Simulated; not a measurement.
**ZrO₂ — Zr-91 NMR of the central transition**

Cell: a computed structure from the Materials Project (it need not be an observed phase).

Space group Pnma (No. 62); a = 7.6661, b = 3.4478, c = 5.4258 Å.

| site | Wyckoff | site symmetry | x | y | z |
| --- | --- | --- | --- | --- | --- |
| Zr | 4c | .m. | 0.8304 | 0.2500 | 0.1440 |
| O5 | 4c | .m. | 0.1100 | 0.2500 | 0.1084 |
| O6 | 4c | .m. | 0.3566 | 0.7500 | 0.1309 |

One atom of each set is listed.

Level of theory: DFT, PBE, plane waves and PAW (field gradients read without the response of the frozen cores, which leaves them typically 4 to 6 % off), scalar-relativistic, 420 eV cutoff, Γ-centred 3×6×4 k-points, Fermi–Dirac smearing 0.02 eV.

Zr-91 has I = 5/2 and Q = -176.0 mb (Pyykkö 2018); at 14.1 T its Larmor frequency is ν₀ = 56.0 MHz. Only the quadrupole interaction is simulated: positions count from each site's isotropic chemical shift, and J coupling is left out, as are shift anisotropy and dipolar coupling, which fast spinning averages.

Problem. Simulate the second-order pattern (fast magic-angle spinning, Gaussian broadening 0.2 kHz) of site Zr (7 O at 2.07–2.25 Å).

Solution. The calculation gives C_Q = 5.69 MHz and η = 0.17, so ν_Q = 0.853 MHz and the centre of gravity lies at -62.4 ppm (-3.50 kHz).

| offset (kHz) | height |
| --- | --- |
| -9.077 | 0 |
| -8.797 | 1 |
| -8.516 | 6 |
| -8.235 | 7 |
| -7.954 | 7 |
| -7.673 | 7 |
| -7.393 | 7 |
| -7.112 | 8 |
| -6.831 | 8 |
| -6.550 | 8 |
| -6.269 | 8 |
| -5.989 | 13 |
| -5.708 | 44 |
| -5.427 | 60 |
| -5.146 | 89 |
| -4.866 | 72 |
| -4.585 | 58 |
| -4.304 | 53 |
| -4.023 | 51 |
| -3.742 | 49 |
| -3.462 | 49 |
| -3.181 | 50 |
| -2.900 | 52 |
| -2.619 | 55 |
| -2.339 | 61 |
| -2.058 | 72 |
| -1.777 | 100 |
| -1.496 | 88 |
| -1.215 | 68 |
| -0.935 | 45 |
| -0.654 | 3 |
| -0.373 | 0 |

Without spin–orbit coupling (the program notes it for Zr) the gradients can shift by some per cent, and by up to a factor of two, as the program warns.

The run took 7 s of wall time (7 s of CPU time) and 0.55 GiB at its peak, on 1 thread of Intel Xeon 6975P-C (Granite Rapids) (x86_64; 16 cores open to the job, memory cap 3.0 GiB, no GPU), a shared host with a load of 0.1 a core.
